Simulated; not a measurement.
**ZnO: energy along a strain**

ZnO, P6_3mc, a = 3.279 Å, c = 5.293 Å. The program: PBE, PAW, 420 eV, Γ-centred 12×12×6 mesh on 4 atoms, Gaussian smearing 0.05 eV; no spin polarisation. Cell vectors (Å): 3.279 0.000 0.000; -1.640 2.840 0.000; 0.000 0.000 5.293. The cell is strained by x per cent times the pattern (0 0 0 0 1 0) in the order xx yy zz yz xz xy (engineering shears), with fractional coordinates held. y is the free energy over the start, V0 = 12.325 Å³/atom. Symmetry makes y even in x.

| x (%) | y (meV/atom) |
| --- | --- |
| -2.00 | 0.79 |
| -1.00 | 0.20 |
| 0.00 | 0.00 |
| 0.25 | 0.02 |
| 0.50 | 0.05 |
| 0.75 | 0.11 |
| 1.25 | ? |
| 1.50 | 0.44 |
| 1.75 | 0.60 |

**Question.** Fit y = c2 x² + c4 x⁴ to the other rows, get the stiffness along the pattern, and predict the missing energy.

**Answer.** Least squares on the rows shown. y = 0.1956 x² + 0.0003584 x⁴. The clamped-ion stiffness p·C·p = 2 × 1.956 eV × 160.2 / 12.325 Å³ = 51 GPa, which is C55 in these axes. At x = 1.25 the fit asked for gives 0.31 meV/atom. The run gave 0.31 meV/atom, the same to the digits shown.

Cost: 9 runs of about 2.6 core-minutes in all, on Intel Xeon Platinum 8488C (Sapphire Rapids) (shared hosts).